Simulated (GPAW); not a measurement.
# Si (Fd-3m) in GPAW: a series of runs

The runs below take Si through single point, relaxation of the atoms, relaxation of cell and atoms, with PBE, revPBE+D3(BJ), revPBE+D4.

Program: GPAW 26.7.0. These are calculated values, not measurements. Logs are shortened: lines on timing, memory, paths and dates and some standing lists are left out, and cuts for length are marked. The log counts tension as positive stress, the text compression.

**1. The crystal as given**

The structure is cubic, space group Fd-3m (No. 227). Conventional cell: a = 5.444 Å, b = 5.444 Å, c = 5.444 Å, α = 90.00°, β = 90.00°, γ = 90.00°. Around Si (site symmetry -43m) lie 4 Si at 2.36 Å.

**2. Single point, PBE**

The input, run.py:

```python
from ase import Atoms
from ase.dft.bandgap import bandgap
from ase.io import write
from ase.units import GPa
from gpaw import GPAW, PW

atoms = Atoms(['Si', 'Si'],
              cell=[[0.0, 2.7218511865, 2.7218511865],
                    [2.7218511865, 0.0, 2.7218511865],
                    [2.7218511865, 2.7218511865, 0.0]],
              scaled_positions=[[0.5, 0.5, 0.5],
                                [0.75, 0.75, 0.75]],
              pbc=True)

calc = GPAW(mode=PW(400),
            xc='PBE',
            kpts={'size': (7, 7, 7), 'gamma': True},
            occupations={'name': 'fermi-dirac', 'width': 0.05},
            nbands=11,
            maxiter=120,
            txt='gpaw.txt')
atoms.calc = calc
energy = atoms.get_potential_energy()
forces = atoms.get_forces()
stress = atoms.get_stress()
calc.write('gs.gpw')
write('result.traj', atoms)
print(f'Energy: {energy:.6f} eV')
print('Forces (eV/A):')
print(forces.round(4))
print('Stress (GPa):', (stress / GPa).round(3))
print('Fermi level:', round(calc.get_fermi_level(), 4), 'eV')
print(f'Gap: {bandgap(calc)[0]:.4f} eV, direct: {bandgap(calc, direct=True)[0]:.4f} eV')
```

Potentials or basis: GPAW PAW data sets (gpaw-data 1.2.1), pw.

On the command line:

```sh
> OMP_NUM_THREADS=1 python run.py
```

gpaw.txt:

```text
__  _  _
 | _ |_)|_||  |
 |__||  | ||/\| - 26.7.0

Input parameters:
  mode=PW(ecut=400.0),
  kpts=MonkhorstPack(size=(7, 7, 7), gamma=True),
  maxiter=120,
  nbands=11,
  occupations=Occupations(name='fermi-dirac', width=0.05),
  xc=XC(name='PBE')

Diagonalizing LCAO Hamiltonian
Converting LCAO to pw mode

           Si

       Si

Atoms  # Å, Bohr magnetons
|   | symbol |        x |        y |        z |    initial magnetic moments |
|---|--------|----------|----------|----------|-----------------------------|
| 0 |     Si | 2.721851 | 2.721851 | 2.721851 | ( 0.0000,  0.0000,  0.0000) |
| 1 |     Si | 4.082777 | 4.082777 | 4.082777 | ( 0.0000,  0.0000,  0.0000) |

Unit cell  # Å
| periodic |        x |        y |        z |  lengths |    angles |
|----------|----------|----------|----------|----------|-----------|
|      yes | 0.000000 | 2.721851 | 2.721851 | 3.849279 | 60.000000 |
|      yes | 2.721851 | 0.000000 | 2.721851 | 3.849279 | 60.000000 |
|      yes | 2.721851 | 2.721851 | 0.000000 | 3.849279 | 60.000000 |

Number of symmetries: 24
Symmetry operations  # r_c * U_cc + t_c -> r_c
|    | kind |            matrix            |
|----|------|------------------------------|
|  0 |  E   |  1, 0, 0,  0, 1, 0,  0, 0, 1 |
|  1 |  σ   |  1, 0, 0,  0, 0, 1,  0, 1, 0 |
|  2 |  σ   |  1, 0,-1,  0, 1,-1,  0, 0,-1 |
|  3 |  C3  |  1, 0,-1,  0, 0,-1,  0, 1,-1 |
|  4 |  C3  |  1,-1, 0,  0,-1, 1,  0,-1, 0 |
|  5 |  σ   |  1,-1, 0,  0,-1, 0,  0,-1, 1 |
|  6 |  σ   |  0, 1, 0,  1, 0, 0,  0, 0, 1 |
|  7 |  C3  |  0, 1, 0,  0, 0, 1,  1, 0, 0 |
|  8 |  C2  |  0, 1,-1,  1, 0,-1,  0, 0,-1 |
|  9 |  S4  |  0, 1,-1,  0, 0,-1,  1, 0,-1 |
| 10 |  C3  |  0, 0, 1,  1, 0, 0,  0, 1, 0 |
| 11 |  σ   |  0, 0, 1,  0, 1, 0,  1, 0, 0 |
| 12 |  S4  |  0, 0,-1,  1, 0,-1,  0, 1,-1 |
| 13 |  C3  |  0, 0,-1,  0, 1,-1,  1, 0,-1 |
| 14 |  S4  |  0,-1, 1,  1,-1, 0,  0,-1, 0 |
| 15 |  C2  |  0,-1, 1,  0,-1, 0,  1,-1, 0 |
| 16 |  C3  |  0,-1, 0,  1,-1, 0,  0,-1, 1 |
| 17 |  S4  |  0,-1, 0,  0,-1, 1,  1,-1, 0 |
| 18 |  S4  | -1, 1, 0, -1, 0, 1, -1, 0, 0 |
| 19 |  C3  | -1, 1, 0, -1, 0, 0, -1, 0, 1 |
| 20 |  C3  | -1, 0, 1, -1, 1, 0, -1, 0, 0 |
| 21 |  S4  | -1, 0, 1, -1, 0, 0, -1, 1, 0 |
| 22 |  σ   | -1, 0, 0, -1, 1, 0, -1, 0, 1 |
| 23 |  C2  | -1, 0, 0, -1, 0, 1, -1, 1, 0 |

BZ-sampling:
  Number of BZ points: 343
  Number of IBZ points: 20

  Monkhorst-Pack size: [7, 7, 7]
  Monkhorst-Pack shift: [0, 0, 0]

K-points  # in reciprocal-cell coordinates
|     |                                coordinates |     weight |
|-----|--------------------------------------------|------------|
|   0 | (  0.00000000,   0.00000000,   0.00000000) | 0.00291545 |
|   1 | (  0.14285714,   0.14285714,   0.00000000) | 0.01749271 |
|   2 | (  0.14285714,   0.14285714,   0.14285714) | 0.02332362 |
|   3 | (  0.28571429,   0.14285714,   0.14285714) | 0.03498542 |
|   4 | (  0.28571429,   0.28571429,   0.00000000) | 0.01749271 |
|   5 | (  0.28571429,   0.28571429,   0.14285714) | 0.06997085 |
|   6 | (  0.28571429,   0.28571429,   0.28571429) | 0.02332362 |
|   7 | (  0.42857143,  -0.28571429,  -0.28571429) | 0.03498542 |
|   8 | (  0.42857143,   0.28571429,  -0.42857143) | 0.13994169 |
|   9 | (  0.42857143,   0.28571429,  -0.28571429) | 0.06997085 |
| ... |                                            |            |
|  19 | (  0.42857143,   0.42857143,   0.42857143) | 0.02332362 |

Plane wave coefficients: 748
Cutoff: 400.0 eV

Spin-components: 1 (collinear spins)
Bands:           11
Projectors:      10
Spin-degeneracy: 2
Datatype:        complex128

Parallelization:
  kpt:    1
  domain: 1
  band:   1

Density:
  Valence electrons: 8.0
  Components: 1
  Grid points: [18 18 18]
  Charge: 0.0  # |e|

Potential:
  Grid points: [18 18 18]

species:
  Si:
    name:    Silicon
    Z:       14.0
    valence: 4
    core:    10
    charge:  0.0  # [|e|]
    compensation charges:
      type: gauss
      rc: 0.33  # [Å]
      lmax: 2
    cutoffs:
      filter: 1.86  # [Å]
      core: 2.06  # [Å]
    projectors
    | kind |    occ | energy [eV] | rcut [Å] |
    |------|--------|-------------|----------|
    |   3s |  2.000 |     -10.812 |    1.058 |
    |   3p |  2.000 |      -4.081 |    1.058 |
    |    s |        |      16.399 |    1.058 |
    |    p |        |      23.130 |    1.058 |
    |    d |        |       0.000 |    1.058 |

    Using partial waves for Si as LCAO basis

Reference energy: -15772.688500  # eV

eigensolver:
  PPCG
  Converge bands: occupied
  niter=2

density mixing:
  MSR1-Mixer
  Pratt-step length: 0.05
  Maximum mixing coefficient: 0.75
  Old densities: 10
  SVD Regularization: 0.005
  Good broyden scale: 1.0
  Trust region scale: 1.0
  Backstep threshold: 4.0
  History deletion threshold: 6.0
  Fourier metric: weight=20.0, sigma=0.015

occupation numbers:
  Fermi-Dirac:
    width: 0.0500  # eV

poisson solver:
  ecut: 3200.0  # eV

xc functional:
  name: PBE with 2 nearest neighbor stencil

convergence criteria:
- Maximum [total energy] change in last 3 cyles: 0.0005 eV / valence electron
- Maximum integral of absolute [dens]ity change: 0.0001 electrons / valence electron
- Maximum integral of absolute [eigenst]ate change: 4e-08 eV^2 / valence electron
maximum number of iterations: 120

SCF iterations
|iter     | |      energy | eigst |  dens |
|---------|-|-------------|-------|-------|
|iter:   1| |  -10.879523 | -0.09 |       |
|iter:   2| |  -10.870143 | -2.55 | -0.81 |
|iter:   3| |  -10.785996 | -2.25 | -0.83 |
|iter:   4| |  -10.785763 | -3.18 | -1.45 |
|iter:   5| |  -10.785882c| -5.07 | -2.34 |
|iter:   6| |  -10.785888c| -6.68 | -3.29 |
|iter:   7| |  -10.785890c| -7.60c| -3.71 |
|iter:   8| |  -10.785890c| -8.33c| -4.89c|

Converged in 8 steps
Energy contributions relative to reference atoms: (reference = -15772.688500)

Energy contributions:
  Kinetic:          14.867503
  Coulomb:         -13.099293
  Zero:             -0.024112
  External:          0.000000
  Xc:              -12.529963
  Entropy:          -0.000050
  Spinorbit:         0.000000
  ----------------------------
  Free energy:     -10.785915
  Extrapolated:    -10.785890

dipole moment: (3.542435, 3.542435, 3.542435)  # |e|*Ang

Fermi level: 5.521
Eigenvalues  # (at kpt = [0.000, 0.000, 0.000])
| band index |      eig [eV] | occ [0-2] |
|------------|---------------|-----------|
|          0 |        -6.670 |     2.000 |
|          1 |         5.247 |     1.992 |
|          2 |         5.247 |     1.992 |
|          3 |         5.247 |     1.992 |
|          4 |         7.802 |     0.000 |
|          5 |         7.802 |     0.000 |
|          6 |         7.802 |     0.000 |
|          7 |         8.526 |     0.000 |
|          8 |        12.961 |     0.000 |
|          9 |        12.961 |     0.000 |
|         10 |        13.202 |     0.000 |

Gap: 0.582 eV
Transition (v -> c):
  (s=0, k=0, n=3, [0.00, 0.00, 0.00]) -> (s=0, k=16, n=4, [0.43, 0.43, 0.00])
Direct/indirect transitions are different
Direct gap: 2.554 eV
Transition at: (s=0, k=0, n=3, [0.00, 0.00, 0.00])

Forces  # eV/Ang
|        x |        y |        z |
|----------|----------|----------|
|  0.00000 | -0.00000 |  0.00000 |  # Si   0
| -0.00000 | -0.00000 | -0.00000 |  # Si   1

Stress tensor  # eV/Ang^3
|         x |         y |         z |
|-----------|-----------|-----------|
| -0.010132 |  0.000000 |  0.000000 |
|  0.000000 | -0.010132 |  0.000000 |
|  0.000000 |  0.000000 | -0.010132 |

# Writing to gs.gpw (mode='')
```

It took 3.5 s on 1 thread of Arm Neoverse V2, shared host; peak memory 0.12 GiB.

These settings aren't checked as converged: the numbers below hold their error.

What came out:

```
Free energy            : -10.7859 eV
Pressure               : 1.6 GPa
Band gap on the k mesh : 0.58 eV, indirect (least direct gap 2.55 eV)
```

Caveat: the cutoff is short for stress and forces, so pressures can be off by a GPa or more; an odd mesh through Γ misses points on the zone boundary, where band edges often lie.

**3. Relaxation of the atoms, PBE (strain = -0.01)**

The input, run.py:

```python
from ase.io import read, write
from ase.optimize import BFGS
from gpaw import GPAW, PW

atoms = read('POSCAR')

calc = GPAW(mode=PW(600),
            xc='PBE',
            kpts={'size': (8, 8, 8), 'gamma': True},
            occupations={'name': 'fermi-dirac', 'width': 0.05},
            nbands=11,
            convergence={'density': 1e-05, 'forces': 0.0001},
            maxiter=150,
            txt='gpaw.txt')
atoms.calc = calc
opt = BFGS(atoms, trajectory='relax.traj', logfile='-')
done = opt.run(fmax=0.02, steps=60)
calc.write('gs.gpw')
write('result.traj', atoms)
print('Converged:', done)
print('Cell:', atoms.cell.cellpar().round(4))
print('Volume:', round(atoms.get_volume(), 4))
print(atoms.get_scaled_positions().round(5))
```

The input, POSCAR:

```
Si
1.0
    0.0000000000      2.7218511865      2.7218511865
    2.6946326746      0.0000000000      2.7218511865
    2.6946326746      2.7218511865      0.0000000000
Si
2
Direct
    0.5000000000      0.5000000000      0.5000000000
    0.7500000000      0.7500000000      0.7500000000
```

Potentials or basis: GPAW PAW data sets (gpaw-data 1.2.1), pw.

On the command line:

```sh
> OMP_NUM_THREADS=1 python run.py
```

Run time: 15 s. Hardware: 1 thread of Arm Neoverse V2, shared host; peak memory 0.16 GiB.

The run converged. Its results:

```
Free energy            : -10.7864 eV
Band gap on the k mesh : 0.50 eV, indirect (least direct gap 2.49 eV)
```

Final structure:
```xyz
2
Lattice="0.0000 2.7219 2.7219 2.6946 0.0000 2.7219 2.6946 2.7219 0.0000" Properties=species:S:1:pos:R:3 pbc="T T T"
Si    2.6946    2.7219    2.7219
Si    4.0419    4.0828    4.0828
```

Levels at points of the mesh, in eV from the valence-band top:
| k point | band 1 | band 2 | band 3 | band 4 | band 5 | band 6 | band 7 |
| --- | --- | --- | --- | --- | --- | --- | --- |
| (0.00, 0.00, 0.00) | -12.03 | -0.07 | -0.07 | 0.00 | 2.49 | 2.53 | 2.53 |
| (0.00, 0.50, 0.50) | -7.84 | -7.84 | -2.96 | -2.96 | 0.60 | 0.60 | 10.08 |
| (0.50, 0.50, 0.00) | -7.90 | -7.90 | -2.88 | -2.88 | 0.68 | 0.68 | 10.07 |
| (0.50, 0.50, 0.50) | -9.69 | -7.04 | -1.30 | -1.20 | 1.49 | 3.25 | 3.33 |

Caveat: the density grid can change from cell to cell, which puts small steps into energies and stress; the relaxation stopped at its first step, so nothing moved; the real-space grid changes only in steps as the cell moves.

**4. Relaxation of cell and atoms, revPBE+D3(BJ)**

The input, run.py:

```python
from ase import Atoms
from ase.calculators.mixing import SumCalculator
from ase.filters import FrechetCellFilter
from ase.io import write
from ase.optimize import BFGS
from dftd3.ase import DFTD3
from gpaw import GPAW, PW

atoms = Atoms(['Si', 'Si'],
              cell=[[0.0, 2.7218511865, 2.7218511865],
                    [2.7218511865, 0.0, 2.7218511865],
                    [2.7218511865, 2.7218511865, 0.0]],
              scaled_positions=[[0.5, 0.5, 0.5],
                                [0.75, 0.75, 0.75]],
              pbc=True)

calc = GPAW(mode=PW(600),
            xc='revPBE',
            kpts={'size': (8, 8, 8), 'gamma': True},
            occupations={'name': 'fermi-dirac', 'width': 0.05},
            nbands=11,
            convergence={'density': 1e-05, 'forces': 0.0001},
            maxiter=150,
            txt='gpaw.txt')
atoms.calc = SumCalculator([calc, DFTD3(method='revpbe', damping='d3bj')])
opt = BFGS(FrechetCellFilter(atoms), trajectory='relax.traj', logfile='-')
done = opt.run(fmax=0.02, steps=60)
calc.write('gs.gpw')
write('result.traj', atoms)
print('Converged:', done)
print('Cell:', atoms.cell.cellpar().round(4))
print('Volume:', round(atoms.get_volume(), 4))
print(atoms.get_scaled_positions().round(5))
```

Potentials or basis: the program's PAW data sets (release 1.2.1) made for this functional, pw.

On the command line:

```sh
> OMP_NUM_THREADS=1 python run.py
```

Run time: 21 s. Hardware: 1 thread of Arm Neoverse V2, shared host; peak memory 0.17 GiB.

The run converged. Its results:

- Free energy: -11.4952 eV
- Relaxed volume: 19.67 Å³/atom
- Relaxed cell: a = 3.818 Å, b = 3.818 Å, c = 3.818 Å, α = 60.00°, β = 60.00°, γ = 60.00°
- Space group after relaxing (to 0.05 Å): Fd-3m (No. 227)
- Energy gained by relaxing: 3.2 meV/atom
- Ionic steps: 3
- Pressure after relaxing: 0.1 GPa
- Band gap on the k mesh: 0.62 eV, indirect (least direct gap 2.57 eV)
- Dispersion energy per atom: -0.626 eV

Step by step:
| step | energy change (eV) | largest force (eV/Å) | pressure (GPa) | volume (Å³) |
| --- | --- | --- | --- | --- |
| 1 | 0.0000 | 0.0000 | -2.09 | 40.33 |
| 2 | -0.0026 | 0.0000 | -1.62 | 40.10 |
| 3 | -0.0063 | 0.0000 | 0.08 | 39.35 |

Final structure:
```xyz
2
Lattice="0.0000 2.6996 2.6996 2.6996 0.0000 2.6996 2.6996 2.6996 0.0000" Properties=species:S:1:pos:R:3 pbc="T T T"
Si    2.6996    2.6996    2.6996
Si    4.0493    4.0493    4.0493
```

Levels at points of the mesh, in eV from the valence-band top:
| k point | band 1 | band 2 | band 3 | band 4 | band 5 | band 6 | band 7 |
| --- | --- | --- | --- | --- | --- | --- | --- |
| (0.00, 0.00, 0.00) | -12.08 | 0.00 | 0.00 | 0.00 | 2.57 | 2.57 | 2.57 |
| (0.50, 0.50, 0.00) | -7.87 | -7.87 | -2.91 | -2.91 | 0.71 | 0.71 | 10.30 |
| (0.50, 0.50, 0.50) | -9.70 | -7.05 | -1.22 | -1.22 | 1.65 | 3.33 | 3.33 |

Caveat: the real-space grid changes only in steps as the cell moves. revPBE gaps usually lie below the measured ones, often by a third to a half.

[end of part 1 of 2]
